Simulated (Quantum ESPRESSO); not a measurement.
NbRh:

```
Rh Nb
1.0
     2.84200    0.00000    0.00000
     0.00000    2.84200    0.00000
     0.00000    0.00000    3.80900
Rh Nb
1 1
Direct
  0.50000 0.50000 0.50000
  0.00000 0.00000 0.00000
```

```yaml
Program: Quantum ESPRESSO 7.5
Task: single point
Functional: PBEsol
Potentials_or_basis: GBRV 1.5 PBEsol
Cutoff: 612 eV
Density_cutoff: 4898 eV
k_mesh: 9 × 9 × 7
Occupations: fermi-dirac, width 0.05 eV
Spin: no spin polarisation
```

On this cell: pressure -1.3 GPa; largest force under 0.003 eV/Å; band gap on the k mesh none (metal or under the smearing width).

The same run follows on a disturbed copy (atoms moved at random, drawn with an rms of 0.05 Å):

```
Rh Nb
1.0
     2.84200    0.00000    0.00000
     0.00000    2.84200    0.00000
     0.00000    0.00000    3.80900
Rh Nb
1 1
Direct
  0.49796 0.49400 0.50008
  0.99886 0.01433 0.98273
```

**Question.** What does the disturbed cell give?

**Answer.** The energy (extrapolated to zero smearing) moves by +12.5 meV/atom; pressure -0.7 GPa; largest force 0.602 eV/Å; band gap on the k mesh none (metal or under the smearing width).

Forces on the atoms (eV/Å):
```
Rh   0.012  0.257 -0.544
Nb  -0.012 -0.257  0.544
```

Stress tensor (GPa, compression positive):
```
-1.71  0.00 -0.02
 0.00 -1.81 -0.55
-0.02 -0.55  1.56
```

Of two timed runs behind this (PBEsol single point; inputs of 2 atoms), the shorter took 13 s of wall time and the longer 38 s, on 2 MPI ranks of Arm Neoverse V2. Launch command of the longer: `OMP_NUM_THREADS=1 mpirun -n 2 pw.x -nk 2 -in pw.in > pw.out`. The hosts were shared with other jobs.
